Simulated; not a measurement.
Input and command of a plane-wave DFT calculation:

```yaml
crystal:
  lattice:
    - [2.1341311777, -2.1341311777, 0.0]
    - [2.1341311777, 0.0, -2.1341311777]
    - [10.2685755182, 10.2685755182, 10.2685755182]
  atoms:
    - { symbol: Ga, position: [1.0, 0.0, 0.3117469177] }
    - { symbol: Ga, position: [0.3333333333, 0.3333333333, 0.173192732] }
    - { symbol: Ga, position: [0.6666666667, 0.6666666667, 0.4503011033] }
    - { symbol: Ga, position: [1.0, 1.0, 0.7274094745] }
    - { symbol: Ga, position: [0.3333333333, 0.3333333333, 0.5888552889] }
    - { symbol: Ga, position: [0.6666666667, 0.6666666667, 0.0346385464] }
    - { symbol: "N", position: [0.6666666667, 0.6666666667, 0.2424698248] }
    - { symbol: "N", position: [0.0, 0.0, 0.1039156392] }
    - { symbol: "N", position: [0.3333333333, 0.3333333333, 0.3810240105] }
    - { symbol: "N", position: [0.6666666667, 0.6666666667, 0.6581323817] }
    - { symbol: "N", position: [1.0, 1.0, 0.5195781961] }
    - { symbol: "N", position: [0.3333333333, 0.3333333333, 0.7966865673] }
basis:
  ecutwfc: 420
kpoints:
  mp_grid: { grid: [13, 13, 3] }
hamiltonian:
  xc: pbe
scf:
  occupations: { method: gaussian, width: 0.05 }
output:
  forces: true
  stress: true
  eigenvalues: true
```

```bash
dft run input.yaml --threads 2 --pin off --max-ram 5120MiB --backend cpu --events-out ev --progress --plain --runs-dir out
```

Processor: Arm Neoverse V1, 2 threads, on a host shared with other jobs.

Question: How long does it run, and how much memory does it take?

Answer: About 43 s on 2 threads of Arm Neoverse V1 (shared host), peak memory 0.65 GiB. It solves 66 bands at 56 k points (the mesh reduced by the symmetry that the task leaves, which can be less than the crystal's) with about 2663 plane waves, in 16 SCF iterations.
